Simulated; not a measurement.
## ZnSe: from supercell energies to defect levels (Na interstitial)

Method: DFT PBE, scalar-relativistic, plane waves, PAW. Settings: 420 eV cutoff, 2×2×2 k-mesh, shifted by half a step, Gaussian smearing of 0.01 eV, collinear spin in charge 0 alone.

Host crystal, relaxed:

```
Zn Se
1.0
     0.00000    2.86588    2.86588
     2.86588    0.00000    2.86588
     2.86588    2.86588    0.00000
Zn Se
1 1
Direct
  0.00000 0.00000 0.00000
  0.75000 0.75000 0.75000
```

The Na interstitial was set at (0.250, 0.250, 0.250) of the host cell, in a supercell of 32 sites (753 Å³), relaxed at fixed cell in each charge q, from a start with the atoms near it displaced at random. The host's Kohn–Sham gap is 1.15 eV and its static dielectric constant 10.8 (mean). For each charge: the supercell's free energy over the neutral one with q electrons exchanged at the valence band top, F(q) − F(0) + qE_v; the image-charge term; and the term that aligns the potential far from the defect with the host's.

```tsv
q	F(q) − F(0) + qE_v (eV)	image charge (eV)	alignment (eV)
+1	-2.680	0.212	0.142
0	0.000	0.000	0.000
```

Problem. Add the terms and find the levels between neighbouring charges, ε(q/q′) = [A(q′) − A(q)]/(q − q′), with and without the two corrections.

Solution. A(q): -2.326 eV for +1, 0.000 eV for 0.
| level | corrected (eV over E_v) | uncorrected (eV) |
| --- | --- | --- |
| (+1/0) | 2.33 | 2.68 |

As a check, a point charge in a simple cubic cell of this volume has q²αe²/(2εL) = 0.208 q² eV (e² = 14.40 eV Å, α = 2.837, L = 9.10 Å); the shape of the real cell can change it somewhat. The term grows as q², so it pushes donor levels down and acceptor levels up. The program doubts the alignment for q = +1, so levels beside it are uncertain by about that term.

Problem. Which of these charges is lowest with the Fermi level at the valence band top, at mid-gap and at the conduction band bottom?

Solution. The line A(q) + qE_F that lies lowest gives the charge: +1 at E_F = 0.00 eV, +1 at E_F = 0.58 eV, +1 at E_F = 1.15 eV. (+1/0) falls outside this Kohn–Sham gap, so the change of charge isn't reached within it; the real gap is usually wider and may hold a localised level, while a level that comes from a carrier in the host's bands only marks the band edge and moves with it. In charge 0 the cell has partly filled levels, from a carrier spread over the host's bands, a defect level that the small cell broadens into a band, or a degenerate defect level, so the levels beside it are doubtful. In charge 0 the extra carrier may sit in the host's bands, sampled away from their edge; a term of -1.17 eV would put the level beside it at that edge (it also undoes corrections that don't apply to a spread carrier) and isn't included above. Charges beyond those computed could lie lower near the band edges.

Problem. The neutral defect forms at 1.48 eV with atoms taken from and returned to the elements. What are the formation energies at those three Fermi levels, and what share of sites would hold the defect at 1200 K with E_F at mid-gap, if the host still stood at that temperature?

Solution. E_f = E_f(0) + A(q) + qE_F = -0.85, -0.27, 0.30 eV. With E_f this low the dilute formula fails: the defect would form in large numbers and pin the Fermi level, or these chemical potentials lie outside the host's range of stability. This is the Na-rich limit; a poorer supply of Na, or a competing compound of it, raises E_f. The small cell and the narrow Kohn–Sham gap leave errors of tenths of an eV or more.

Run times: 6 of the runs behind this took 2.2 s to 7.3 min of wall time each (median 11 s), on 1 to 4 threads of Intel Xeon Platinum 8488C (Sapphire Rapids), where recorded. For example: PBE single point (32 atoms), 12 s on 4 threads; PBE relaxation (2 runs, 33 atoms), 2.8 to 7.3 min each on 4 threads. Launch command of the longest: `dft run input.yaml --threads 4 --pin off --max-ram 10240MiB --backend cpu --events-out ev --progress --plain --runs-dir out`. This isn't a like-for-like benchmark. Some machines were shared with other jobs. The program was a development build.
